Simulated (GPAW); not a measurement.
## CuPd (Skaergaardite): optical spectrum with AM05

The system is CuPd (Skaergaardite).

```
CELL_PARAMETERS angstrom
2.98800 0.00000 0.00000
0.00000 2.98800 0.00000
0.00000 0.00000 2.98800
ATOMIC_POSITIONS crystal
Pd 0.50000 0.50000 0.50000
Cu 0.00000 0.00000 0.00000
```

```
Program             : GPAW 26.7.0
Task                : optical spectrum
Functional          : AM05
Potentials or basis : PAW data sets generated in the run's folder for this functional
Cutoff              : 500 eV
Basis               : pw
k mesh              : 7 × 7 × 7
Occupations         : fermi-dirac, width 0.05 eV
Spin                : no spin polarisation
Eta                 : 0.1 eV
Response ecut       : 50 eV
Scissors            : 0 eV
Kernel              : RPA
Maxiter             : 150
Response k mesh     : 22 × 22 × 22
Domega0             : 0.05 eV
Omega2              : 10 eV
Response bands      : 34
Directions          : ["x"]
Intraband           : yes
```

- Band gap on the k mesh: none (metal or under the smearing width)

Dielectric function (mean over the directions given):
| energy (eV) | real part | imaginary part |
| --- | --- | --- |
| 0.51 | -99.84 | 71.50 |
| 0.88 | -26.93 | 31.26 |
| 1.43 | -6.04 | 23.44 |
| 1.89 | -11.14 | 23.30 |
| 2.42 | -4.67 | 13.64 |
| 2.79 | -6.03 | 10.42 |
| 3.30 | -3.77 | 7.98 |
| 3.76 | -2.55 | 6.54 |
| 4.30 | -2.21 | 5.34 |
| 4.79 | -1.10 | 5.53 |
| 5.16 | -0.98 | 5.48 |
| 5.68 | -1.81 | 4.45 |
| 6.15 | -1.67 | 3.77 |
| 6.63 | -1.15 | 2.71 |
| 7.12 | -0.44 | 2.42 |
| 7.55 | 0.10 | 2.27 |
| 8.07 | 0.63 | 2.44 |
| 8.52 | 0.49 | 2.72 |
| 9.08 | 0.40 | 3.05 |
| 9.56 | 0.13 | 2.85 |
| 9.96 | 0.01 | 2.55 |
| 10.46 | 0.05 | 2.59 |
| 10.88 | -0.07 | 2.56 |
| 11.41 | -0.19 | 2.34 |
| 11.96 | -0.31 | 1.92 |
| 12.30 | -0.17 | 1.80 |
| 12.77 | -0.16 | 1.66 |
| 13.36 | -0.03 | 1.52 |
| 13.85 | 0.02 | 1.45 |
| 14.35 | 0.01 | 1.33 |
| 14.73 | 0.19 | 1.29 |
| 15.26 | 0.10 | 1.19 |
| 15.80 | 0.26 | 1.17 |
| 16.36 | 0.36 | 1.19 |
| 16.93 | 0.41 | 1.32 |
| 17.36 | 0.17 | 1.27 |
| 17.96 | 0.19 | 1.27 |
| 18.58 | 0.06 | 1.08 |
| 19.22 | 0.19 | 0.91 |
| 19.87 | 0.22 | 0.94 |

Run time: 3.6 min on 1 thread of Arm Neoverse V1, on a shared host, peak memory 0.53 GiB.

Caveat: the intraband term hangs on this k mesh; the long-wavelength limit can be off by several per cent where d states take part; independent-particle spectra lack excitons.
